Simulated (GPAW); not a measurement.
A run of GPAW 26.7.0:

The input run.py:

```python
from ase import Atoms
from ase.dft.bandgap import bandgap
from ase.io import write
from ase.units import GPa
from gpaw import GPAW, PW, setup_paths

setup_paths.insert(0, '.')

atoms = Atoms(['Ti', 'S', 'S'],
              cell=[[3.412, 0.0, 0.0],
                    [-1.706, 2.9548786777, 0.0],
                    [0.0, 0.0, 5.695]],
              scaled_positions=[[0.0, 0.0, 0.0],
                                [0.6666666667, 0.3333333333, 0.75],
                                [0.3333333333, 0.6666666667, 0.25]],
              pbc=True)

calc = GPAW(mode=PW(600),
            xc='PBEsol',
            kpts={'size': (9, 9, 5), 'gamma': True},
            occupations={'name': 'fermi-dirac', 'width': 0.05},
            nbands=24,
            convergence={'density': 1e-05, 'energy': 1e-05},
            maxiter=150,
            txt='gpaw.txt')
atoms.calc = calc
energy = atoms.get_potential_energy()
forces = atoms.get_forces()
stress = atoms.get_stress()
calc.write('gs.gpw')
write('result.traj', atoms)
print(f'Energy: {energy:.6f} eV')
print('Forces (eV/A):')
print(forces.round(4))
print('Stress (GPa):', (stress / GPa).round(3))
print('Fermi level:', round(calc.get_fermi_level(), 4), 'eV')
print(f'Gap: {bandgap(calc)[0]:.4f} eV, direct: {bandgap(calc, direct=True)[0]:.4f} eV')
```

Potentials or basis: PAW data sets generated in the run's folder for this functional, pw.

The run is started by

```console
$ gpaw-setup -f PBEsol S Ti
$ OMP_NUM_THREADS=1 python run.py
```

Hardware: 1 thread of Intel(R) Xeon(R) Processor @ 2.50GHz (Skylake/Cascade Lake), with other jobs on the host.

Q: How long does it take, and how much memory?

A: Wall time 85 s on 1 thread of Intel(R) Xeon(R) Processor @ 2.50GHz (Skylake/Cascade Lake), with other jobs on the host, peak memory 0.2 GiB. Counts: scf iterations 11, plane waves 1943, bands 24, k points 50.
